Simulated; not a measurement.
# Ti2Pd: lattice vibrations and screening, part 2 of 4

This session takes Ti2Pd and sets out to find the equilibrium cell, relax to small forces and stress, get the zone-centre modes and read the electric field gradients at the nuclei.

DFT PBEsol, scalar-relativistic, plane waves, PAW. Earlier steps stand in the parts before.

## Step 4: The relaxation

input.yaml reads:

```yaml
crystal:
  lattice:
    - [-1.5419562892, 1.5419562892, 4.8987124895]
    - [1.5419562892, -1.5419562892, 4.8987124895]
    - [1.5419562892, 1.5419562892, -4.8987124895]
  atoms:
    - { symbol: Ti, position: [0.3356316289, 0.3356316289, 0.0] }
    - { symbol: Ti, position: [0.6643683711, 0.6643683711, 0.0] }
    - { symbol: Pd, position: [0.0, 0.0, 0.0] }
basis:
  ecutwfc: 420
kpoints:
  mp_grid: { grid: [20, 20, 20] }
hamiltonian:
  xc: pbesol
scf:
  occupations: { method: gaussian, width: 0.1 }
output:
  forces: true
  stress: true
  eigenvalues: true
  write_density: true
  write_potential: true
  elf: true
  volumetric_format: npy
relax:
  adjacent_minimum: "off"
  f_tol: 0.005
  max_steps: 80
  cell: { stress_tol: 0.05 }
```

Started as:

```sh
dft run input.yaml --threads 1 --pin off --max-ram 2560MiB --backend cpu --events-out ev --progress --plain --runs-dir out
```

What it wrote:

```text
Warning: RAYON_NUM_THREADS=1 ignored (pool sized by the plan → 1); use --threads N
basis.fft_grid_basis auto: the FFT boxes are laid along the combinations [[1, -1, 0], [0, 1, 0], [1, 0, 1]] of the cell's own vectors, 4.361, 5.362 and 3.084 Å long. The dense box has 30×36×24 points. Along the cell's own vectors, as sized, it would have 36×36×36, 1.80 times as many. Of the 16 symmetry operations that the crystal satisfies within crystal.symmetry.tolerance (time reversal apart; of a slab, those that keep its plane) the dense box along the cell's own vectors carries 16, and the one as laid loses 14 of those. basis.fft_grid_basis: typed keeps the cell's own vectors: state it where this run's energies or levels are differenced outside the engine with another run's, or held beside a run that keeps those vectors. Those combinations have planes normal to reciprocal vector 3, as the cell's own vectors have. Each planar average written beside output.write_density, output.write_potential has a row for each plane of the box: 24. The volumetric files lie along those combinations, not along the cell's own vectors: a cube or XSF file states them, and fields.json those of NumPy files.
Engine: dft, aarch64-unknown-linux-gnu
Pseudopotentials: kind: paw
Pseudopotential: Ti, paw, valence charge 12, recommended cutoff 420 eV (normal), Ti.paw
Pseudopotential: Pd, paw, valence charge 18, recommended cutoff 420 eV (normal), Pd.paw
Functional definition: PBEsol
  exchange = pbesol_x
  correlation = pbesol_c
Crystal: 3 atoms, lattice volume = 46.589 Å³
Basis set: ecut = 420 eV, 925 PW (Γ), FFT grids on a1−a2, a2, a1+a3, exchange–correlation on 60×72×48 points (8 copies of the dense FFT grid, shifted against one another)
Bands: 26, of which v1, the nominal top of the filled ones, is band 21 counted from 1 (20 counted from 0)
Symmetry: 16 space group operations
Space group: I4/mmm (ITA 139), of the structure as read, at distance tolerance 3.6e-5 Å
k-points: 641 of 8000
Non-local potential: Ti, projectors of the file, l = 0: 3, l = 1: 2, l = 2: 3, l = 3: 1
Non-local potential: Pd, projectors of the file, l = 0: 2, l = 1: 2, l = 2: 2, l = 3: 1
PAW form: soft (Blöchl's): semilocal exchange-correlation on the pseudo side does not see the compensation charge
PAW frozen core: Ti, regenerated for the run's functional, and the local potential with it (the file was generated under x = pbe(κ = 0.804, μ = 0.2195149727645171), c = pbe(β = 0.06672455060314922))
PAW frozen core: Pd, regenerated for the run's functional, and the local potential with it (the file was generated under x = pbe(κ = 0.804, μ = 0.2195149727645171), c = pbe(β = 0.06672455060314922))
PAW one-centre angular grid: Ti, 590 points (default); XC on 64 Gauss nodes
PAW one-centre angular grid: Pd, 590 points (default); XC on 64 Gauss nodes
Initial density: superposition of atomic densities (neutral atoms: chi_scale 0, normalization atom), corrected by the library's trained network
Initial wavefunctions: pseudopotential atomic-orbital guess
Functional: x = pbesol(κ = 0.804, μ = 0.12345679012345678), c = pbesol(β = 0.046)
SCF iter   1: F=—  HF=-11855.860704 eV  |F-HF|=—  |Δ(HF+E_count)|=         —  Δρ=9.74e-3  dr2=5.81e-2  ethr=1.77e-3  ⟨swp⟩=4.0  Hψ=56439  notcnv=0
preconditioner: auto → Kerker (q_TF=auto, 2.682 Å⁻¹)  [metal: Δε(μ)=0.003 eV  Ē_g=4.374 eV  σ=0.100 eV  W_gap=0.02  n_scr=12 (ndim 8)  ℏωp=23.1 eV  f_vac=0.000  D(μ)=1.83/eV (n_scr^D=12)]
SCF iter   2: F=—  HF=-11855.851319 eV  |F-HF|=—  |Δ(HF+E_count)|=   9.38e-3  Δρ=4.45e-3  dr2=2.05e-2  ethr=1.38e-4  ⟨swp⟩=2.7  Hψ=28878  notcnv=0  defer=302
SCF iter   3: F=—  HF=-11855.847468 eV  |F-HF|=—  |Δ(HF+E_count)|=   3.85e-3  Δρ=1.25e-3  dr2=2.68e-3  ethr=4.89e-5  ⟨swp⟩=2.0  Hψ=20286  notcnv=0  defer=302
SCF iter   4: F=—  HF=-11855.846883 eV  |F-HF|=—  |Δ(HF+E_count)|=   5.86e-4  Δρ=3.08e-4  dr2=9.74e-5  ethr=6.37e-6  ⟨swp⟩=2.0  Hψ=22083  notcnv=0  defer=302
SCF iter   5: F=—  HF=-11855.846855 eV  |F-HF|=—  |Δ(HF+E_count)|=   2.82e-5  Δρ=8.01e-5  dr2=2.49e-6  ethr=2.32e-7  ⟨swp⟩=2.0  Hψ=20986  notcnv=0  defer=302
SCF iter   6: F=—  HF=-11855.846854 eV  |F-HF|=—  |Δ(HF+E_count)|=   2.05e-7  Δρ=1.88e-5  dr2=1.52e-7  ethr=5.94e-9  ⟨swp⟩=2.7  Hψ=27211  notcnv=0  defer=302
SCF iter   7: F=-11855.846854 eV  HF=-11855.846854 eV  |F-HF|=8.57e-10  |Δ(HF+E_count)|=   8.76e-9  Δρ=3.58e-6  dr2=4.88e-9  ethr=2.38e-10  ⟨swp⟩=9.0  Hψ=96915  notcnv=0
SCF 1 converged in 7 iterations: F = -11855.846854 eV  dr2 = 4.88e-9
relax step   1: F+E_penalty+E_count = -11855.84685447 eV  Δ(F+E_penalty+E_count) = +0.000e0 eV  max|allowed force component| = 1.877e-2 eV/Å  Δτ_max = 0.0000 Å  P = +0.183 GPa  Ω = 46.589 Å³  (7 SCF iters, dr2 threshold 1.00e-7 eV, accepted)
Crystal: 3 atoms, lattice volume = 46.696 Å³
Initial density: handed on by an earlier stage of this run
Initial wavefunctions: those handed on with the density
iter 1 solved again at ethr=4.02e-6 eV; its pass at ethr=3.10e-3 eV (dr2=1.69e-3 eV) is discarded
SCF iter   1: F=—  HF=-11855.847106 eV  |F-HF|=—  |Δ(HF+E_count)|=         —  Δρ=1.15e-3  dr2=1.70e-3  ethr=4.02e-6  ⟨swp⟩=1.0  Hψ=70981  notcnv=0
preconditioner: auto → Kerker (q_TF=auto, 2.681 Å⁻¹)  [metal: Δε(μ)=0.003 eV  Ē_g=4.308 eV  σ=0.100 eV  W_gap=0.02  n_scr=12 (ndim 8)  ℏωp=23.1 eV  f_vac=0.000  D(μ)=1.81/eV (n_scr^D=12)]
SCF iter   2: F=—  HF=-11855.846963 eV  |F-HF|=—  |Δ(HF+E_count)|=   1.43e-4  Δρ=5.38e-4  dr2=5.14e-4  ethr=4.02e-6  ⟨swp⟩=1.0  Hψ=16666  notcnv=0
SCF iter   3: F=—  HF=-11855.846883 eV  |F-HF|=—  |Δ(HF+E_count)|=   8.01e-5  Δρ=1.26e-4  dr2=3.51e-5  ethr=1.22e-6  ⟨swp⟩=1.4  Hψ=17401  notcnv=0
SCF iter   4: F=—  HF=-11855.846865 eV  |F-HF|=—  |Δ(HF+E_count)|=   1.81e-5  Δρ=2.75e-5  dr2=3.78e-7  ethr=8.36e-8  ⟨swp⟩=2.0  Hψ=21053  notcnv=0
iter 5 did not close the SCF: its close was put off for the readings that it lacked (scf_convergence_deferred on its scf_iter line)
SCF iter   5: F=-11855.846865 eV  HF=-11855.846865 eV  |F-HF|=1.19e-8  |Δ(HF+E_count)|=   6.11e-8  Δρ=6.56e-6  dr2=1.84e-8  ethr=9.01e-10  ⟨swp⟩=2.0  Hψ=21526  notcnv=0
SCF iter   6: F=-11855.846865 eV  HF=-11855.846865 eV  |F-HF|=1.02e-9  |Δ(HF+E_count)|=   3.43e-9  Δρ=1.87e-6  dr2=1.60e-9  ethr=4.38e-11  ⟨swp⟩=4.2  Hψ=85550  notcnv=0
SCF 2 converged in 6 iterations: F = -11855.846865 eV  dr2 = 1.60e-9
relax step   2: F+E_penalty+E_count = -11855.84686512 eV  Δ(F+E_penalty+E_count) = -1.064e-5 eV  max|allowed force component| = 1.502e-2 eV/Å  Δτ_max = 0.0021 Å  P = -0.161 GPa  Ω = 46.696 Å³  energy of the carried Pulay correction = -1.799e-5 eV  (6 SCF iters, dr2 threshold 1.21e-7 eV, accepted)
Crystal: 3 atoms, lattice volume = 46.646 Å³
iter 1 solved again at ethr=9.33e-7 eV; its pass at ethr=3.10e-3 eV (dr2=3.92e-4 eV) is discarded
SCF iter   1: F=—  HF=-11855.846976 eV  |F-HF|=—  |Δ(HF+E_count)|=         —  Δρ=5.60e-4  dr2=3.96e-4  ethr=9.33e-7  ⟨swp⟩=1.0  Hψ=70881  notcnv=0
preconditioner: auto → Kerker (q_TF=auto, 2.681 Å⁻¹)  [metal: Δε(μ)=0.002 eV  Ē_g=4.295 eV  σ=0.100 eV  W_gap=0.01  n_scr=12 (ndim 8)  ℏωp=23.1 eV  f_vac=0.000  D(μ)=1.80/eV (n_scr^D=12)]
SCF iter   2: F=—  HF=-11855.846949 eV  |F-HF|=—  |Δ(HF+E_count)|=   2.74e-5  Δρ=2.57e-4  dr2=1.17e-4  ethr=9.33e-7  ⟨swp⟩=1.0  Hψ=16666  notcnv=0
SCF iter   3: F=—  HF=-11855.846930 eV  |F-HF|=—  |Δ(HF+E_count)|=   1.86e-5  Δρ=6.14e-5  dr2=8.32e-6  ethr=2.79e-7  ⟨swp⟩=1.4  Hψ=17327  notcnv=0
SCF iter   4: F=—  HF=-11855.846914 eV  |F-HF|=—  |Δ(HF+E_count)|=   1.67e-5  Δρ=1.30e-5  dr2=8.93e-8  ethr=1.98e-8  ⟨swp⟩=2.0  Hψ=20986  notcnv=0
iter 5 did not close the SCF: its close was put off for the readings that it lacked (scf_convergence_deferred on its scf_iter line)
SCF iter   5: F=-11855.846914 eV  HF=-11855.846914 eV  |F-HF|=2.86e-9  |Δ(HF+E_count)|=   1.59e-8  Δρ=3.12e-6  dr2=4.31e-9  ethr=2.13e-10  ⟨swp⟩=2.0  Hψ=21660  notcnv=0
SCF iter   6: F=-11855.846914 eV  HF=-11855.846914 eV  |F-HF|=2.35e-10  |Δ(HF+E_count)|=  8.60e-10  Δρ=8.92e-7  dr2=3.71e-10  ethr=1.03e-11  ⟨swp⟩=4.0  Hψ=85158  notcnv=0
SCF 3 converged in 6 iterations: F = -11855.846914 eV  dr2 = 3.71e-10
relax step   3: F+E_penalty+E_count = -11855.84691377 eV  Δ(F+E_penalty+E_count) = -4.866e-5 eV  max|allowed force component| = 2.688e-4 eV/Å  Δτ_max = 0.0009 Å  P = -0.003 GPa  Ω = 46.646 Å³  energy of the carried Pulay correction = -9.598e-6 eV  (6 SCF iters, dr2 threshold 6.96e-8 eV, accepted)
Initial wavefunctions: pseudopotential atomic-orbital guess (no wavefunctions were taken with the density)
iter 1 solved again at ethr=5.07e-8 eV; its pass at ethr=3.10e-3 eV (dr2=2.13e-5 eV) is discarded
SCF iter   1: F=—  HF=-11855.846933 eV  |F-HF|=—  |Δ(HF+E_count)|=         —  Δρ=2.16e-5  dr2=5.02e-9  ethr=5.07e-8  ⟨swp⟩=3.0  Hψ=99280  notcnv=0
preconditioner: auto → Kerker (q_TF=auto, 2.681 Å⁻¹)  [metal: Δε(μ)=0.002 eV  Ē_g=4.300 eV  σ=0.100 eV  W_gap=0.01  n_scr=12 (ndim 8)  ℏωp=23.1 eV  f_vac=0.000  D(μ)=1.80/eV (n_scr^D=12)]
SCF iter   2: F=—  HF=-11855.846923 eV  |F-HF|=—  |Δ(HF+E_count)|=   1.04e-5  Δρ=1.10e-5  dr2=1.40e-9  ethr=1.19e-11  ⟨swp⟩=2.1  Hψ=30074  notcnv=0
SCF iter   3: F=—  HF=-11855.846923 eV  |F-HF|=—  |Δ(HF+E_count)|=   1.45e-9  Δρ=7.82e-7  dr2=1.02e-10  ethr=3.34e-12  ⟨swp⟩=1.7  Hψ=17213  notcnv=0
iter 4 did not close the SCF: its close was put off for the readings that it lacked (scf_convergence_deferred on its scf_iter line)
SCF iter   4: F=-11855.846923 eV  HF=-11855.846923 eV  |F-HF|=9.09e-12  |Δ(HF+E_count)|=  1.82e-11  Δρ=1.54e-7  dr2=1.32e-11  ethr=1.00e-12  ⟨swp⟩=1.0  Hψ=16666  notcnv=0
iter 5 did not close the SCF: its close was put off for the readings that it lacked (scf_convergence_deferred on its scf_iter line)
SCF iter   5: F=-11855.846923 eV  HF=-11855.846923 eV  |F-HF|=1.82e-12  |Δ(HF+E_count)|=  1.82e-12  Δρ=2.96e-8  dr2=7.53e-13  ethr=1.00e-12  ⟨swp⟩=1.0  Hψ=16666  notcnv=0
iter 6 did not close the SCF: its close was put off for the readings that it lacked (scf_convergence_deferred on its scf_iter line)
SCF iter   6: F=-11855.846923 eV  HF=-11855.846923 eV  |F-HF|=1.82e-12  |Δ(HF+E_count)|=  3.64e-12  Δρ=1.54e-8  dr2=7.70e-14  ethr=1.00e-12  ⟨swp⟩=1.0  Hψ=16666  notcnv=0
iter 7 did not close the SCF: its close was put off for the readings that it lacked (scf_convergence_deferred on its scf_iter line)
SCF iter   7: F=-11855.846923 eV  HF=-11855.846923 eV  |F-HF|=1.82e-12  |Δ(HF+E_count)|=  1.82e-12  Δρ=2.16e-9  dr2=1.13e-15  ethr=1.00e-12  ⟨swp⟩=1.0  Hψ=16666  notcnv=0
SCF iter   8: F=-11855.846923 eV  HF=-11855.846923 eV  |F-HF|=3.64e-12  |Δ(HF+E_count)|=  3.64e-12  Δρ=9.14e-10  dr2=2.25e-16  ethr=1.00e-12  ⟨swp⟩=2.0  Hψ=39731  notcnv=0
SCF 4 converged in 8 iterations: F = -11855.846923 eV  dr2 = 2.25e-16
relax step   4: F+E_penalty+E_count = -11855.84692262 eV  Δ(F+E_penalty+E_count) = -8.850e-6 eV  max|allowed force component| = 2.543e-4 eV/Å  Δτ_max = 0.0000 Å  P = -0.003 GPa  Ω = 46.646 Å³  stress off target by 8.60e-3 GPa  SCF on the basis re-selected at this cell (its energy is not comparable with the rows above)  (8 SCF iters)
basis re-selected at this cell: Δ(F+E_penalty+E_count) = -8.850e-6 eV, ΔP = -0.000 GPa vs the last step (what re-selecting the basis moved, of the pressure what is left beyond the Pulay correction that the steps carried, after the strain that the cell walked since its last selection, with what the two solves' SCF thresholds leave and, on support functions, any second-order correction that the steps lacked; it is no measure of the basis error at this ecutwfc). This SCF's stress stands 8.60e-3 GPa from its target on what of the cell is left free (relax.cell.stress_tol is 5.00e-2 GPa) and its largest allowed force component is 2.54e-4 eV/Å (relax.f_tol is 5.00e-3 eV/Å): within both
SCF converged after 8 iterations
Free energy (F): -11855.846923 eV
Harris-Foulkes:  -11855.846923 eV  (|F-HF|=3.64e-12)
Internal energy: -11855.837923 eV  (E = F + TS)
E sigma→0 (E₀):  -11855.842423 eV
Entropy (-TS):   -0.009000 eV (-3.000 meV/atom)
Fermi energy:    16.583432 eV
--- Per-component energies (eV) ---
  E_band       = -455.972380
  E_kinetic    = 1060.643749
  E_local      = -3536.124084  (includes V_loc(G=0)·N_el)
  E_nonlocal   = 234.847610
  E_hartree    = 1455.572552
  E_xc         = -363.213424
  E_vxc        = -457.000374  (∫ρ·V_xc dr)
  E_paw        = -5728.766505  (= ΣΔE_a)
  E_vpaw       = -669.484856  (= ΣTr[D̂ρ^β])
  E_aug_tail   = 0.000471  (compensation charges beyond the density's cutoff)
  E_ewald      = -4979.379583
  E_core_change = 0.581293  (= ΣΔE_core)
  E_smearing   = -0.009000  (= −TS)
  E_closure    = -0.000000  (closes the sum)
  Σ components = -11855.846923   (vs F -11855.846923, Δ=0.00e0)
--- Forces (eV/Å), atoms counted from 1 ---
  atom   1  Ti     0.00000000    -0.00000000    -0.00025430
  atom   2  Ti     0.00000000    -0.00000000     0.00025430
  atom   3  Pd     0.00000000    -0.00000000    -0.00000000
  max |Σ_I F_I| component: 1.04e-17 eV/Å
--- Stress (GPa, compression-positive) ---
       -0.000947       0.000000       0.000000
        0.000000      -0.000947       0.000000
        0.000000       0.000000      -0.008600
  P = ⅓ Tr σ = -0.0035 GPa (-0.035 kbar)
--- Band table (eV; the first three rows and the last of 641) ---
  k-point 0: bands = ["-68.6491", "-40.0768", "-39.9205", "-34.3842", "-34.3568", "-34.3568", "-16.6129", "-16.3795", "-16.3795", "-16.1969", "-16.1157", "-16.1157", "9.4695", "11.6213", "11.7597", "13.3315", "13.3315", "13.7014", "13.9785", "14.9516", "17.4972", "17.7678", "17.7678", "17.9222", "18.4731", "18.4731"]
  k-point 1: bands = ["-68.6489", "-40.0740", "-39.9212", "-34.3841", "-34.3582", "-34.3580", "-16.6117", "-16.3874", "-16.3859", "-16.1885", "-16.1251", "-16.1187", "9.5672", "11.6600", "11.8054", "13.2428", "13.2782", "13.6540", "14.1192", "15.0195", "17.3481", "17.6637", "17.7673", "17.8900", "18.0827", "18.5201"]
  k-point 2: bands = ["-68.6484", "-40.0660", "-39.9234", "-34.3838", "-34.3622", "-34.3617", "-16.6087", "-16.4055", "-16.4042", "-16.1692", "-16.1517", "-16.1273", "9.8535", "11.7762", "11.9369", "13.0677", "13.1457", "13.5142", "14.4365", "15.1878", "16.9247", "17.4675", "17.7783", "17.8131", "17.9005", "18.6373"]
  k-point 640: bands = ["-68.6491", "-40.0730", "-39.9247", "-34.3834", "-34.3568", "-34.3568", "-16.5342", "-16.3818", "-16.3818", "-16.2809", "-16.1130", "-16.1130", "10.5892", "11.4698", "11.8492", "11.8925", "13.2716", "13.2716", "13.7323", "15.6904", "16.9999", "17.1639", "17.1639", "17.2586", "18.2127", "19.4873"]
--- Relaxed structure (3 steps of the walk, 3 accepted, 1 SCFs on fresh bases) ---
  F+E_penalty+E_count = -11855.84692262 eV   max|allowed force component| = 2.543e-4 eV/Å   (the final SCF, on the basis selected at the relaxed cell)
  cell:  # Å, volume = 46.6461 Å³
    - [-1.543236390614522, 1.543236390614522, 4.896557103817262]
    - [1.543236390614522, -1.543236390614522, 4.896557103817262]
    - [1.543236390614522, 1.543236390614522, -4.896557103817262]
  atoms:
    - { symbol: Ti, position: [0.3357540991011898, 0.3357540991011898, -2.3161197089554163e-35] }
    - { symbol: Ti, position: [0.6642459008988103, 0.6642459008988103, 2.3202676700761927e-35] }
    - { symbol: Pd, position: [-1.4754926929737907e-20, -1.47549269297379e-20, -3.3409558876152446e-52] }
```

It took 5.7 min on 1 thread of Arm Neoverse N1, shared host; peak memory 0.9 GiB.

Relaxation path:

| step | E - E(step 1) (eV/cell) | largest force component (eV/Å) | pressure (GPa) | volume (Å³) |
| --- | --- | --- | --- | --- |
| 1 | 0.0000 | 0.0188 | 0.18 | 46.59 |
| 2 | 0.0000 | 0.0150 | -0.16 | 46.70 |
| 3 | -0.0001 | 0.0003 | 0.00 | 46.65 |
| 4 | -0.0001 | 0.0003 | 0.00 | 46.65 |

Step 1 is the start. Step 4 repeats the geometry before it on a plane-wave basis chosen anew for that cell, so its energy need not be comparable with the rows above.

Lengths and angles in the start's conventional setting:

|  | before | after | change |
| --- | --- | --- | --- |
| a (Å) | 3.084 | 3.086 | +0.1 % |
| b (Å) | 3.084 | 3.086 | +0.1 % |
| c (Å) | 9.797 | 9.793 | 0.0 % |
| volume (Å³/atom) | 15.53 | 15.55 | +0.1 % |
| shortest distance (Å) | 2.711 | 2.711 | 0.0 % |
| space group (0.01 Å) | I4/mmm | I4/mmm | same |

Forces and stress were held to the start's 16 operations: a distortion of lower symmetry was not tested.

Axes a, b and c in the maps are those of this run's conventional cell (a, b, c = 3.086, 3.086, 9.793 Å).

Density in a lattice plane of the grid's cell (edges 3.09 and 9.79 Å, at 0.000 of the third edge), which holds Ti and Pd.

Ten even steps from '0' (0.14 e/Å³) to '9' (13.98 e/Å³):
```
53000003
00000000
00000000
00000000
00000000
53000003
64000004
21000001
00000000
00000000
00000000
21000001
64000004
53000003
00000000
00000000
00000000
00000000
53000003
97100017
```
Columns run along the first of these edges and rows up along the second, over one cell in 8 and 20 even steps from the bottom left corner. Atoms in the plane (fractional): Ti at (0.00, 0.34), Ti at (0.00, 0.66), Pd at (0.00, 0.00).

ELF in the same plane.

Values, 12 rows by 6 columns:
```
0.40 0.31 0.28 0.31 0.28 0.31
0.45 0.47 0.43 0.35 0.43 0.47
0.29 0.19 0.46 0.80 0.46 0.19
0.01 0.59 0.15 0.35 0.15 0.59
0.37 0.19 0.17 0.31 0.17 0.20
0.21 0.30 0.30 0.26 0.30 0.30
0.37 0.20 0.17 0.31 0.17 0.19
0.01 0.59 0.15 0.35 0.15 0.59
0.29 0.19 0.46 0.80 0.46 0.19
0.45 0.47 0.43 0.35 0.43 0.47
0.40 0.31 0.28 0.31 0.28 0.31
0.24 0.51 0.28 0.26 0.28 0.51
```
Columns run along the first of these edges and rows up along the second, over one cell in 6 and 12 even steps from the bottom left corner. Atoms in the plane (fractional): Ti at (0.00, 0.34), Ti at (0.00, 0.66), Pd at (0.00, 0.00).

Both are smooth fields of the valence electrons: close to the nuclei they are not physical.

Maxima of ELF outside the ion cores: 0.80 between the atoms, 1.7 Å from Ti.

(Part 2 of 4 ends here.)
